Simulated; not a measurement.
The system is InGaN2.

```
In Ga N
1.0
     3.39929    0.00000    0.00000
    -1.69964    2.94387    0.00000
     0.00000    0.00000    5.55161
In Ga N
1 1 2
Direct
  0.00000 0.00000 0.99840
  0.66667 0.33333 0.49536
  0.00000 0.00000 0.60222
  0.66667 0.33333 0.14562
```

The cell comes from a database or a generator and needn't be the stable form of this composition.

Program: an electronic-structure code. Alike in all runs: task projected density of states; potentials or basis built-in PAW; no spin polarisation; cell as given; k mesh 5 × 5 × 3; smearing fermi-dirac 0.05 eV; the mesh is coarse, so values aren't converged. Hardware: 2 threads of AMD EPYC 9R45 96-Core Processor (Zen 5), with other jobs on the host.

Question: Order these runs on this cell by their wall time, lowest first.
A. level r2SCAN; cutoff (eV) 500
B. level PBEsol; cutoff (eV) 420
C. level HSE06; cutoff (eV) 420

Answer: B (1.3 s), A (2.7 s), C (13 s).

Caveats: all runs use coarse meshes; odd divisions of the mesh miss points on the zone boundary, where band edges often lie, so the gap on the mesh can be too wide; spin-orbit coupling is left out, which moves the levels of the heavy elements; the density of states is complete only up to the lowest level of the last band computed.
